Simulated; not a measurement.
## LiMnAs: which magnetic order is lowest?

```
Li Mn As
1.0
     4.26300    0.00000    0.00000
     0.00000    4.26300    0.00000
     0.00000    0.00000    6.17900
Li Mn As
2 2 2
Cartesian
  0.0000 0.0000 3.0895
  2.1315 2.1315 3.0895
  0.0000 0.0000 0.0000
  2.1315 2.1315 0.0000
  0.0000 2.1315 4.6837
  2.1315 0.0000 1.4953
```

Computed with plane-wave PAW DFT: PBE, 420 eV cutoff, 8×8×5 Γ-centred mesh, fermi-dirac occupations of width 0.050 eV. The atoms are fixed and numbered as listed; spin is collinear, without spin-orbit coupling.

The cycle has several fixed points for this cell. Moments (μB):

```csv
state,Mn3,Mn4,other atoms together,size of the net moment a cell
A,3.75,3.75,-0.01,8.22
B,0.00,0.00,0.00,0.00
C,3.79,-3.79,0.00,0.00
```

Site moments are taken in small spheres that don't touch (radius about 0.4 of the atom's shortest bond), so those of the magnetic atoms read low, and they needn't add up to the net moment. State B was run without spin polarisation.

Rank the states by energy at zero smearing.

State C (antiparallel, compensated) is lowest; A (parallel moments) lies 155 meV above it, B (without moments) lies 462 meV above it, all counted an atom of the cell.

What does magnetism gain here?

462 meV an atom of the cell, or 1385 meV for each Mn atom, against state B, which has none. A run without spin would miss this and give wrong energies and forces. That state isn't the paramagnet, which keeps its moments, so this is no ordering energy.

The cell is that of a Crystallography Open Database entry, unchanged.

Caveats: only orders that fit this cell and collinear spins were tried, so the true order may need a larger cell or canted moments; atoms and cell are not relaxed, and each state would relax in its own way; the k mesh is coarse, so differences of a few meV are uncertain where a state is a metal; one start a pattern, so a lower state of the same pattern may exist; the atoms stand off equilibrium, with forces up to 0.6 eV/Å.
